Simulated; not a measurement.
Notes on B2O3

```
O B
1.0
     2.28600    3.86682    0.00000
     2.28600   -3.86682    0.00000
     0.00000    0.00000   -4.09230
O B
6 4
Direct
  0.24750 0.24750 0.50000
  0.75250 0.75250 0.00000
  0.66090 0.07870 0.41980
  0.33910 0.92130 0.91980
  0.92130 0.33910 0.91980
  0.07870 0.66090 0.41980
  0.32520 0.99600 0.56650
  0.67480 0.00400 0.06650
  0.00400 0.67480 0.06650
  0.99600 0.32520 0.56650
```

Level: PBE, no spin polarisation; 420 eV; 7×7×6 Γ-centred mesh; fermi-dirac occupations (width 0.1 eV); the program, fixed geometry.

Stress: The pressure is 15.0 GPa (compression positive), so with the atoms held at these fractions the cell would first expand. The principal stresses 13.3, 13.4, 18.3 GPa differ, so its shape would change too.
Electronic structure: The gap is 8.93 eV, indirect (the least direct gap found is 9.20 eV). A semilocal functional usually gives too small a gap.
Forces: The largest is on O1 (and as large on other atoms): 0.58 eV/Å, components (0.49, 0.00, 0.31). It makes 111° with the line to a nearest neighbour, B7 at 1.36 Å.
Charges: Bader charges in e: B +2.39, O -1.59. In the mean B gives up most and O takes most.
Band edges: Within 0.7 eV of the edges, the states project mainly on O p (95 %) below the gap and on B p (59 %) and O s (17 %) above it.

Origin: a database entry at a rescaled volume. Caveats: atoms or cell far from equilibrium.

Time and hardware: the run behind this (10 atoms in its input) needed 2.1 min (wall time) on one thread (processor not recorded). The program was a development build.
